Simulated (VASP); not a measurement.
Crystal: La2Bi2S4OF.

```
La Bi S O F
1.0
     4.10958    0.00000    0.00000
     0.00000    4.10958    0.00000
     0.00000    0.00000   13.15014
La Bi S O F
2 2 4 1 1
Direct
  0.50000 0.00000 0.10603
  0.00000 0.50000 0.89397
  0.50000 0.00000 0.61649
  0.00000 0.50000 0.38351
  0.50000 0.00000 0.37811
  0.00000 0.50000 0.62189
  0.50000 0.00000 0.81665
  0.00000 0.50000 0.18335
  0.50000 0.50000 0.00000
  0.00000 0.00000 0.00000
```

The cell comes from a database or a generator and needn't be the stable form of this composition.

| Property | Result |
| --- | --- |
| Program | VASP 6.6.1 |
| Task | relaxation of cell and atoms |
| Functional | PBE |
| Potentials or basis | VASP PAW PBE potentials, release 64 (La, Bi_d, S, O, F) |
| Cutoff | 600 eV |
| k mesh | 8 × 8 × 2 |
| Occupations | gaussian, width 0.03 eV |
| Spin | no spin polarisation |

At the start: pressure 0.1 GPa; volume 22.21 Å³/atom.

Task: How do energy, volume and symmetry change on relaxing?

Result: Over 15 steps the energy falls by 2.3 meV/atom and the volume is 22.39 Å³/atom (+0.8 %); space group P-4m2 (No. 115, to 0.05 Å).

Step by step:
| step | energy change (eV) | largest force (eV/Å) | pressure (GPa) | volume (Å³) |
| --- | --- | --- | --- | --- |
| 1 | 0.0000 | 0.1216 | 0.09 | 222.09 |
| 2 | -0.0073 | 0.1157 | 0.01 | 222.49 |
| 3 | -0.0122 | 0.1130 | -0.09 | 223.16 |
| 4 | -0.0147 | 0.0813 | 0.17 | 222.84 |
| 5 | -0.0148 | 0.0830 | 0.16 | 222.86 |
| 6 | -0.0165 | 0.0726 | -0.08 | 223.64 |
| 7 | -0.0168 | 0.0728 | -0.29 | 224.33 |
| 8 | -0.0177 | 0.0675 | -0.29 | 224.35 |
| 9 | -0.0199 | 0.0503 | -0.26 | 224.40 |
| 10 | -0.0221 | 0.0540 | -0.17 | 224.49 |
| 11 | -0.0223 | 0.0633 | -0.15 | 224.52 |
| 12 | -0.0227 | 0.0432 | 0.01 | 224.01 |
| 13 | -0.0228 | 0.0355 | 0.07 | 223.80 |
| 14 | -0.0228 | 0.0360 | 0.07 | 223.85 |
| 15 | -0.0229 | 0.0067 | 0.01 | 223.91 |

Final structure:
```
La Bi S O F
1.0
     4.08388    0.00000    0.00000
     0.00000    4.08388    0.00000
     0.00000    0.00000   13.42564
La Bi S O F
2 2 4 1 1
Cartesian
  2.0419 4.0839 1.4131
  0.0000 2.0419 12.0125
  2.0419 0.0000 8.2675
  0.0000 2.0419 5.1582
  2.0419 0.0000 5.1683
  0.0000 2.0419 8.2573
  2.0419 0.0000 10.9296
  0.0000 2.0419 2.4960
  2.0419 2.0419 0.0000
  0.0000 0.0000 13.4256
```

Caveat: an odd number of electrons without spin polarisation forces a metal; a magnetic or distorted state may lie lower.

Cost: the PBE cell relaxation behind this (10 atoms in its input) took 27 min (wall time) on 4 MPI ranks of Intel Xeon Platinum 8488C (Sapphire Rapids). Command: `mpirun -np 4 vasp_std > vasp.out`. The host was shared, so the time is rough.
